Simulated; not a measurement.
## Defect calculation, host SnS2

These are results of DFT PBE, scalar-relativistic, plane waves, PAW, not measurements. Run with 420 eV cutoff, 2×2×2 k-mesh, shifted by half a step, Gaussian smearing of 0.01 eV, collinear spin.

Host crystal, relaxed:

```cif
data_structure
_symmetry_space_group_name_H-M 'P 1'
_symmetry_Int_Tables_number 1
_cell_length_a 3.7031
_cell_length_b 3.7031
_cell_length_c 6.8277
_cell_angle_alpha 90.000
_cell_angle_beta 90.000
_cell_angle_gamma 120.000
_cell_volume 81.08
loop_
_atom_site_label
_atom_site_type_symbol
_atom_site_fract_x
_atom_site_fract_y
_atom_site_fract_z
_atom_site_occupancy
Sn1 Sn 0.00000 0.00000 0.00000 1
S1 S 0.33333 0.66667 0.21645 1
S2 S 0.66667 0.33333 0.78355 1
```

Supercell of 48 atoms, rows in host cell vectors: 2 -1 1; 2 3 -1; -2 1 1. Atoms relax at the host's cell, keeping the symmetry that the supercell leaves at the site. The cell is small, so energies carry finite-size errors of tenths of an eV. The host's Kohn–Sham gap is 1.53 eV. Atoms are taken from and returned to the elements' standard states. Charged cells are corrected for image charges with the computed static dielectric tensor (mean 12.3) and aligned with the host's potential at far atoms (alignment terms reach 0.14 eV). No band-filling term is added, and the Fermi level counts from the host's valence band top.

The defect is a foreign atom on a Sn site at (0.000, 0.000, 0.000) of the host cell.

| charge | E_f at the valence band top (eV) | over the neutral state (eV) | moment (μB) | largest move (Å) | atoms near the site |
| --- | --- | --- | --- | --- | --- |
| +1 | 0.63 | -0.18 | 3.00 | 0.26 | 2 S at 2.34 Å, 4 S at 2.36 Å |
| 0 | 0.81 | 0.00 | 2.00 | 0.26 | 2 S at 2.34 Å, 4 S at 2.36 Å |

Among the charges computed the stable one is +1 at the valence band top, changing to 0 at 0.18 eV.

Q: Which element is it? Judge by the nearest distance in charge 0 and covalent radii.
A. Si
B. O
C. Fe
D. V
E. Sc

A: C. The nearest neighbour is S at 2.34 Å, and the summed covalent radii with S are 2.37 Å for Fe, 1.71 Å for O, 2.75 Å for Sc, 2.16 Å for Si, 2.58 Å for V, so Fe fits best. Bonds can miss such sums by a tenth of an ångström or more.

Run times: 6 of the runs behind this took 6.6 s to 11 min of wall time each (median 39 s), on 1 to 10 threads of Arm Neoverse V1 or Intel Xeon Platinum 8259CL (Skylake/Cascade Lake), where recorded. Of these: PBE single point, 53 s on 4 threads; PBE relaxation (2 runs), 6.9 to 11 min each on 4 threads. Launch command of the longest: `dft run input.yaml --threads 4 --pin off --max-ram 6144MiB --backend cpu --events-out ev --progress --plain --runs-dir out`. This isn't a like-for-like benchmark. Some machines were shared, so the times are rough. The program was a development build.
